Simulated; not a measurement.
CaF2, DFT, PBEsol, all-electron LAPW, scalar-relativistic, run on 1 thread of Arm Neoverse V1 on a shared host.

The cell comes from COD entry 5000222, which wasn't checked; take it as a given geometry. The listed cell was then made from it by scaling, straining or moving an atom.

Command: `dft run input.yaml --threads 1 --pin off --max-ram 6144MiB --backend cpu --events-out ev --progress --plain --runs-dir out`

```yaml
crystal:
  lattice:
    - [0.0, 2.73125, 2.6493125]
    - [2.73125, 0.0, 2.6493125]
    - [2.73125, 2.73125, 0.0]
  atoms:
    - { symbol: Ca, position: [0.0, 0.0, 0.0] }
    - { symbol: F, position: [0.25, 0.25, 0.25] }
    - { symbol: F, position: [0.75, 0.75, 0.75] }
kpoints:
  mp_grid: { grid: [8, 8, 8] }
  band_path:
    path:
      - [0.0, 0.0, 0.0]
      - [0.0, 0.5, 0.5]
      - [0.25, 0.75, 0.5]
      - [0.0, 0.5, 0.0]
      - [0.0, 0.0, 0.0]
      - [0.5, 0.5, 0.0]
      - [0.3828515251, 0.6171484749, 0.0]
      - [-0.3828515251, 0.3828515251, 0.0]
      - [0.0, 0.0, 0.0]
    npoints: 5
scf:
  occupations: { method: fermi_dirac, width: 0.02 }
hamiltonian:
  xc: pbesol
  pseudopotentials: { kind: all_electron, lapw: { basis_error: 0.001 } }
output:
  forces: true
  stress: true
  eigenvalues: true
```

(1) How large is the problem that the program sets up?

(2) Estimate the wall time and the peak memory.

Results:

(1) 59 irreducible k-points, 387 plane waves at Γ, 20 bands.

(2) 16 s of wall time for 8 SCF iterations, with a peak of 0.35 GiB. Times on shared machines scatter by tens of per cent.
